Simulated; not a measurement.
**Tm on a Sr site in SrLiAlF6: two starts of the same cell**

Level of theory: r2SCAN, collinear spin, scalar-relativistic; plane waves to 500 eV (PAW set soft_2), k-mesh 3×3×2 shifted by half a step.

The host crystal:

```
Li Sr Al F
1.0
     5.05957    0.00000    0.00000
    -2.52978    4.38172    0.00000
     0.00000    0.00000   10.29348
Li Sr Al F
2 2 2 12
Direct
  0.33333 0.66667 0.25000
  0.66667 0.33333 0.75000
  0.00000 0.00000 0.00000
  0.00000 0.00000 0.50000
  0.66667 0.33333 0.25000
  0.33333 0.66667 0.75000
  0.38629 0.02898 0.14906
  0.61371 0.64269 0.64906
  0.35731 0.97102 0.64906
  0.02898 0.38629 0.64906
  0.97102 0.61371 0.35094
  0.97102 0.35731 0.14906
  0.64269 0.61371 0.14906
  0.64269 0.02898 0.35094
  0.02898 0.64269 0.85094
  0.38629 0.35731 0.35094
  0.61371 0.97102 0.85094
  0.35731 0.38629 0.85094
```

The dopant sits at (0.000, 0.000, 0.000) in fractions of that cell, in a supercell of 18 atoms (matrix rows [[-1,-1,0],[1,0,0],[0,0,1]]). It takes 1 of 2 such atoms, so the crystal is heavily doped. The two runs start Tm with different moments and its neighbours at different distances; then the atoms relax.

```
                            start  starting moment on Tm (μB)  final moment along the start's (μB)  moment of the cell (μB)  4f electrons (Löwdin, with covalent weight)  nearest neighbours (Å)  gap on the mesh (eV)  carrier in a band of the host
 first (2.43 Å to the neighbours)                           1                                 1.10                     1.19                                         12.9             6 F at 2.35                  0.00                            yes
second (2.25 Å to the neighbours)                           2                                 1.11                     1.19                                         12.9             6 F at 2.35                  0.00                            yes
```

Question: Which start ends lower?

Answer: Neither: both end within 0.01 eV.

Caveats: 4f shell without a U, which puts 4f levels too near the Fermi level; a carrier lies in a band of the host or at its edge, so the energy may hold band filling; open f or d shells may hold a state above the lowest; the supercell is small; the atoms kept the symmetry of the start, so a distorted state could lie lower; a known weakness of the program can leave open 4f or 5f shells on a higher state.

Timing: 5 of the runs behind this (inputs of 18 atoms) took 1.9 s to 2.1 min of wall time each (median 27 s), on 8 threads of Arm Neoverse V1. Among them: r2SCAN single point, 1.9 s; r2SCAN cell relaxation, 27 s; r2SCAN relaxation (2 runs), 1.9 to 2.1 min each. Launch command: `dft run input.yaml --threads 8 --pin off --max-ram 14336MiB --backend cpu --events-out ev --progress --plain --runs-dir out`. Each time covers all that its run computed. The machines were shared, and the program was a development build.
